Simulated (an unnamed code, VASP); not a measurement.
Given: the input of a run of VASP 6.6.1 on LuH2.

Contents of INCAR:

```
SYSTEM = LuH2
PREC     = Accurate       ! precision mode
ENCUT    = 520            ! plane-wave cutoff, eV
EDIFF    = 1E-7           ! SCF threshold, eV
ISMEAR   = -1             ! smearing method
SIGMA    = 0.05           ! smearing width, eV
LREAL    = .False.        ! projectors in reciprocal space
LASPH    = .True.         ! aspherical terms in the spheres
NELM     = 60             ! most SCF steps
ALGO     = Normal         ! electronic algorithm
ISIF     = 2              ! what is computed and relaxed
LWAVE    = .False.        ! write WAVECAR
LCHARG   = .False.        ! write CHGCAR
GGA      = PE             ! functional
NBANDS   = 20             ! bands
```

File KPOINTS:

```
regular mesh
0
Gamma
  9 9 9
  0 0 0
```

File POSCAR:

```
LuH2
1.0
    0.0000000000      2.5331660486      2.5331660486
    2.5331660486      0.0000000000      2.5331660486
    2.5331660486      2.5331660486      0.0000000000
Lu H
1 2
Direct
    0.0000000000      0.0000000000      0.0000000000
    0.7500000000      0.7500000000      0.7500000000
    0.2500000000      0.2500000000      0.2500000000
```

Potentials or basis: VASP PAW PBE potentials, release 64 (Lu, H).

Run with:

```bash
$ cat potpaw_PBE.64/Lu/POTCAR potpaw_PBE.64/H/POTCAR > POTCAR
$ mpirun -np 1 vasp_std > vasp.out
```

Q: Set up the same calculation for the unnamed code. Potentials there: unnamed-code PAW.

A: As run (the cutoff follows the program's own potentials):

Contents of input.yaml:

```yaml
crystal:
  lattice:
    - [0.0, 2.5331660486, 2.5331660486]
    - [2.5331660486, 0.0, 2.5331660486]
    - [2.5331660486, 2.5331660486, 0.0]
  atoms:
    - { symbol: Lu, position: [0.0, 0.0, 0.0] }
    - { symbol: H, position: [0.75, 0.75, 0.75] }
    - { symbol: H, position: [0.25, 0.25, 0.25] }
hamiltonian:
  xc: pbe
  pseudopotentials: { kind: paw }
kpoints:
  mp_grid: { grid: [9, 9, 9] }
scf:
  occupations: { method: fermi_dirac, width: 0.05 }
output:
  forces: true
  stress: true
  eigenvalues: true
```

Potentials or basis: unnamed-code PAW.

Launch:

```bash
$ dft run input.yaml --threads 1 --pin off --max-ram 3584MiB --backend cpu --events-out ev --progress --plain --runs-dir out
```

Both were run:

|  | VASP | unnamed code | unnamed code less VASP |
| --- | --- | --- | --- |
| gap on the k mesh at the Fermi level (eV) | none | none | - |
| pressure (GPa) | -2.1 | -2.4 | -0.26 |

A gap of «none» marks a metal or a gap that the smearing closes.

Spin-orbit coupling is left out, which matters for the levels of Lu.

Run times:

|  | VASP | unnamed code |
| --- | --- | --- |
| wall time | not given | 2.5 s |
| run on | 1 core | 1 thread |
| processor | Intel Xeon Platinum 8559C (Emerald Rapids) | Intel Xeon at 2.3 GHz |
| launch command | `mpirun -np 1 vasp_std > vasp.out` | `dft run input.yaml --threads 1 --pin off --max-ram 3584MiB --backend cpu --events-out ev --progress --plain --runs-dir out` |

Each time is that of a single run on a shared host, so it is rough. A time includes anything else that the run computed. The unnamed code was a development build. These times show the scale of the cost.
